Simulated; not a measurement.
**From barrier to diffusion: H in AlGaN2**

All numbers below come from DFT PBE, scalar-relativistic, plane waves, PAW. Settings: 420 eV cutoff, 3×3×3 k-mesh, Gaussian smearing of 0.02 eV, no spin polarisation.

Host crystal, relaxed:

```yaml
crystal:
  lattice:
    - [3.16827, 0.00000, 0.00000]
    - [0.00000, 3.16827, 0.00000]
    - [0.00000, 0.00000, 4.46314]
  atoms:
    - { symbol: Al, position: [0.50000, 0.50000, 0.50000] }
    - { symbol: Ga, position: [0.00000, 0.00000, 0.00000] }
    - { symbol: N, position: [0.50000, 0.00000, 0.73827] }
    - { symbol: N, position: [0.00000, 0.50000, 0.26173] }
```

In a supercell of 16 host sites with charge +1, interstitial H hops to an equivalent place, moving 1.26 Å. Climbing-image nudged elastic band at fixed cell; the order of the saddle wasn't checked, and the small cell leaves errors of about a tenth of an eV. Zero-point motion and tunnelling, which matter for H, are left out.

| image | path (Å) | E − E(0) (eV) |
| --- | --- | --- |
| 0 | 0.00 | 0.000 |
| 1 | 0.43 | 0.186 |
| 2 | 0.86 | 0.877 |
| 3 | 1.30 | 0.186 |
| 4 | 1.73 | 0.000 |

**Question.** What are the barriers forward and back, and what attempt frequency does the shape suggest?

**Answer.** Forward 0.88 eV, back 0.88 eV, the ends being level. For a sinusoidal profile E_b sin²(πx/l), with the H atom alone moving, ν = (1/l)√(E_b/2m) = 5.1×10¹³ s⁻¹, within an order of magnitude of the customary 10¹³ s⁻¹; a true prefactor needs the vibrations at the minimum and at the saddle.

**Question.** With ν = 10¹³ s⁻¹, give the forward jump rate along this one path, the wait 1/k for that jump, the diffusivity D ≈ l²k and the distance √(Dt) covered in an hour at 300, 600 and 1000 K, taking the host as solid throughout.

**Answer.** k = ν exp(−E_b/k_BT):
| T (K) | k (1/s) | wait (s) | D (cm²/s) | √(Dt) in 1 h (nm) |
| --- | --- | --- | --- | --- |
| 300 | 0.018 | 55 | 2.9×10⁻¹⁸ | 1.0 |
| 600 | 4.3×10⁵ | 2.3×10⁻⁶ | 6.8×10⁻¹¹ | 4956 |
| 1000 | 3.8×10⁸ | 2.6×10⁻⁹ | 6.0×10⁻⁸ | 1.5×10⁵ |

D = l²k holds for six equivalent jumps in three dimensions (z l²k/6) and is a scale otherwise. Long-range transport needs a connected net of such jumps, and traps slow it. D is that of an interstitial already there. An error of 0.1 eV in the barrier changes k by a factor of 48 at 300 K and 3.2 at 1000 K.

Cost: 1 run of about 3.6 core-minutes, on Intel Xeon Platinum 8488C (Sapphire Rapids) (shared hosts).